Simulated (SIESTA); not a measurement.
Write the native input for SIESTA 5.4.2 that does the following.

* Task: band structure
* Functional: vdW-DF-cx
* Potentials or basis: PseudoDojo 0.4 standard (PBE files)
* Basis: DZP (energy shift 0.002 Ry)
* Grid cutoff: 800 Ry
* Energy shift: 0.002 Ry
* k mesh: 9 × 9 × 5
* Occupations: fermi-dirac, width 0.05 eV
* Spin: no spin polarisation

The system is TiS2.

```
CELL_PARAMETERS angstrom
3.41200 0.00000 0.00000
-1.70600 2.95488 0.00000
0.00000 0.00000 5.69500
ATOMIC_POSITIONS crystal
Ti 0.00000 0.00000 0.00000
S 0.66667 0.33333 0.75000
S 0.33333 0.66667 0.25000
```

One way to write it, as run:

TiS2.fdf

```
SystemName                      TiS2
SystemLabel                     TiS2
NumberOfSpecies                 2
NumberOfAtoms                   3
%block ChemicalSpeciesLabel
  1  22 Ti
  2  16 S
%endblock ChemicalSpeciesLabel

LatticeConstant                 1.0 Ang
%block LatticeVectors
     3.4120000000     0.0000000000     0.0000000000
    -1.7060000000     2.9548786777     0.0000000000
     0.0000000000     0.0000000000     5.6950000000
%endblock LatticeVectors
AtomicCoordinatesFormat         Fractional
%block AtomicCoordinatesAndAtomicSpecies
     0.0000000000     0.0000000000     0.0000000000  1  Ti
     0.6666666667     0.3333333333     0.7500000000  2  S
     0.3333333333     0.6666666667     0.2500000000  2  S
%endblock AtomicCoordinatesAndAtomicSpecies

%block kgrid.MonkhorstPack
    9   0   0  0.0
    0   9   0  0.0
    0   0   5  0.0
%endblock kgrid.MonkhorstPack
XC.Functional                   VDW
XC.Authors                      BH
PAO.BasisSize                   DZP
PAO.EnergyShift                 0.002 Ry
Mesh.Cutoff                     800 Ry
OccupationFunction              FD
ElectronicTemperature           0.05 eV
MaxSCFIterations                120
SCF.MustConverge                false
SCF.Mixer.Method                Pulay
SCF.Mixer.Weight                0.25
SCF.Mixer.History               8
SCF.DM.Tolerance                5.0e-05
SCF.H.Tolerance                 1.0e-03 eV
WriteForces                     true
Charge.Mulliken                 end
BandLinesScale                  ReciprocalLatticeVectors
%block BandLines
    1    0.000000   0.000000   0.000000  \Gamma
   11    0.500000   0.000000   0.000000  M
    7    0.333333   0.333333   0.000000  K
   13    0.000000   0.000000   0.000000  \Gamma
    6    0.000000   0.000000   0.500000  A
   11    0.500000   0.000000   0.500000  L
    7    0.333333   0.333333   0.500000  H
   13    0.000000   0.000000   0.500000  A
    1    0.500000   0.000000   0.500000  L
    6    0.500000   0.000000   0.000000  M
    1    0.333333   0.333333   0.000000  K
    6    0.333333   0.333333   0.500000  H
%endblock BandLines
```

Potentials or basis: PseudoDojo 0.4 standard (PBE files), DZP (energy shift 0.002 Ry).

Run with:

```console
$ siesta < TiS2.fdf > TiS2.out 2>&1
```

Results of the run:

- Pressure: -1.6 GPa
- Largest force: 0.118 eV/Å
- Band gap on the k mesh: none (metal or under the smearing width)

Caveat: semicore shells carry a single zeta, which can move pressures by several GPa and volumes by a few percent; the potentials were made for another functional, which shifts forces and pressure; the basis of atomic orbitals isn't converged, which shifts pressures, moduli and gaps.

It took 99 s on 1 thread of Intel(R) Xeon(R) Platinum 8488C (Sapphire Rapids) (shared host), peak memory 0.52 GiB.
